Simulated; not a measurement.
Compressing Cu$_{3}$PdN: a fit and a missing row

Cu$_{3}$PdN, Pm-3m, a = 3.885 Å. The structure is a Materials Project entry; whether it is the stable form wasn't checked. The program: PBE, PAW, 420 eV, Γ-centred 10×10×10 mesh on 5 atoms, Gaussian smearing 0.10 eV; no spin polarisation. Symmetry fixes shape and atoms, so the cell is only scaled; pressure is positive in compression.

| V (Å³/atom) | P (GPa) |
| --- | --- |
| 10.319 | ? |
| 10.670 | 19.35 |
| 11.022 | 11.66 |
| 11.374 | 5.29 |
| 11.726 | 0.01 |
| 12.078 | -4.42 |
| 12.429 | -8.12 |
| 12.898 | -12.12 |

Problem. Take V0 = 11.726 Å³/atom, count pressures from its P0 = 0.01 GPa, fit the third-order Birch–Murnaghan form to the other rows, and predict the missing pressure.

Solution. With the Eulerian strain f = ½[(V0/V)^(2/3) − 1] and y = (P − P0)/[3f(1 + 2f)^(5/2)], the form is the line y = B0 + 1.5 B0 (B0′ − 4) f. Rows (f, y): 0.03247, 169.6; 0.02107, 166.2; 0.01026, 163.0; -0.00976, 158.9; -0.01904, 156.8; -0.03077, 154.0. Means f = 0.0007050, y = 161.42; Σ(Δf)² = 0.003005, ΣΔfΔy = 0.7234; the slope is their ratio. y = 161.2 + 240.7 f GPa, so B0 = 161.2 GPa and B0′ = 4 + 2 × (240.7)/(3 × 161.2) = 5.00. At V = 10.319, f = 0.04448, y = 171.91 and P = 28.40 GPa. The run gave 28.61 GPa, so the fit is 0.21 GPa too low, a small miss on the scale of the series.

Cost: 8 runs of about 1.8 core-minutes in all, on Arm Neoverse V1 (shared hosts).